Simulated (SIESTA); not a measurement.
**As2Ru (Anduoite) under changes of volume**

One of the cells (16.605 Å³/atom); the others are scaled copies at fixed shape and fractional positions:

```
Ru As
1.0
     5.42790    0.00000    0.00000
     0.00000    6.18340    0.00000
     0.00000    0.00000    2.96850
Ru As
2 4
Direct
  0.50000 0.50000 0.50000
  0.00000 0.00000 0.00000
  0.33000 0.86660 0.50000
  0.67000 0.13340 0.50000
  0.83000 0.63340 0.00000
  0.17000 0.36660 0.00000
```

- Program: SIESTA 5.4.2
- Functional: LDA
- Potentials or basis: PseudoDojo 0.4 standard (LDA files)
- Basis: DZP (energy shift 0.003 Ry; two zetas on semicore shells)
- Grid cutoff: 800 Ry
- Energy shift: 0.003 Ry
- k mesh: 4 × 4 × 7
- Occupations: fermi-dirac, width 0.05 eV
- Spin: no spin polarisation

| volume (Å³/atom) | energy over the lowest point (meV/atom) | pressure (GPa) | largest force (eV/Å) |
| --- | --- | --- | --- |
| 15.609 | ? | ? | ? |
| 15.941 | 16.36 | 8.1 | 0.403 |
| 16.273 | 4.03 | 3.9 | 0.370 |
| 16.605 | 0.00 | 0.1 | 0.354 |
| 16.937 | 3.31 | -3.2 | 0.354 |
| 17.269 | 13.24 | -6.3 | 0.366 |
| 17.602 | 29.10 | -9.0 | 0.384 |

**Question.** What does the run at 15.609 Å³/atom give?

**Answer.** Energy over the lowest point 37.96 meV/atom; pressure 12.8 GPa; largest force 0.453 eV/Å.

Worked out: A Birch-Murnaghan fit of order 3 (a polynomial in V^(-2/3)) to the other rows has its minimum at 16.62 Å³/atom with B0 = V·E''(V) = 177 GPa and B' = 4.7 at fixed shape and positions, which overstates the stiffness. It gives 37.95 meV/atom at 15.609 Å³/atom, against the run's 37.96, and -dE/dV = 12.8 GPa, against 12.8.

Energies are extrapolated to zero smearing.

Caveats: the basis of atomic orbitals isn't converged, which shifts pressures, moduli and gaps.

Cost: 7 timed runs behind this (LDA single point; inputs of 6 atoms) took 2.5 to 3 min of wall time each (median 2.9 min), on one thread of Arm Neoverse V1. Launch command of the longest: `siesta < As2Ru.fdf > As2Ru.out 2>&1`. The hosts were shared, so the times are rough.
